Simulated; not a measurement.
An input (plane waves, PAW) for CrSBr that has something wrong with it:

```yaml
crystal:
  lattice:
    - [3.5477994393, 0.0, 0.0]
    - [0.0, 4.7355521767, 0.0]
    - [0.0, 0.0, 9.161914245]
  atoms:
    - { symbol: Br, position: [0.0, 0.0, 0.6914991345] }
    - { symbol: Br, position: [0.5, 0.5, 0.3085008655] }
    - { symbol: Cr, position: [0.5, 0.0, 0.8875754482], spin: 3.0, spin_axis: [0.0, 0.0, 1.0] }
    - { symbol: Cr, position: [0.0, 0.5, 0.1124245518], spin: 3.0, spin_axis: [0.0, 0.0, 1.0] }
    - { symbol: S, position: [0.5, 0.5, 0.938185729] }
    - { symbol: S, position: [0.0, 0.0, 0.061814271] }
basis:
  ecutwfc: 420
  ecutrho_ratio: 4
kpoints:
  mp_grid: { grid: [8, 6, 4] }
hamiltonian:
  xc: pbe
scf:
  max_iter: 50
output:
  forces: true
  stress: true
magnetization:
  noncollinear: true
  spin_orbit: true
```

Launched as:
```sh
dft run input.yaml --threads 4 --pin off --max-ram 7168MiB --backend cpu --events-out ev --progress --plain --runs-dir out
```

Problem. What is wrong with it?

Solution. No occupation method. Against the sound input: scf.occupations: {"method": "gaussian", "width": 0.05} → null (the cap on iterations is only a precaution).

What the program printed:

```
Error: YAML parse error: `scf.occupations.method` is required: fixed only where the cell keeps a band gap throughout the run, explicit beside scf.occupations.values (under evaluate: without them), else a smearing such as fermi_dirac (scf.occupations.width is optional; its entry in the input reference gives the default)
```

The input was refused before any iteration. It ran for 0.02 s on 4 threads of AMD EPYC 9R45 96-Core Processor (Zen 5), on a shared host, peak memory 0.03 GiB. The run before the change (PBE with spin–orbit coupling, 420 eV, 8×6×4 mesh) gave:

```tsv
run	P (GPa)	gap on the mesh (eV)	cell moment (μB)	largest force component (eV/Å)
sound	0.0	0.45	6.00	0.003
```

The two runs also differ in their start: the sound one had the moments 0.00, 0.00, 2.92, 2.92, 0.00, 0.00 μB typed, and went on from the state of an earlier run.

The chain of runs began from a structure of the Materials Project database, expanded in volume; all values here are this work's own. Such entries can be computed or ordered models and not known phases.

Of that run: The structure is built of weakly bound layers, and this functional has no dispersion term, so their spacing and all that hangs on it (volume, the soft elastic constants, low modes, dielectric constants) are poorly given. No antiparallel order was tried.
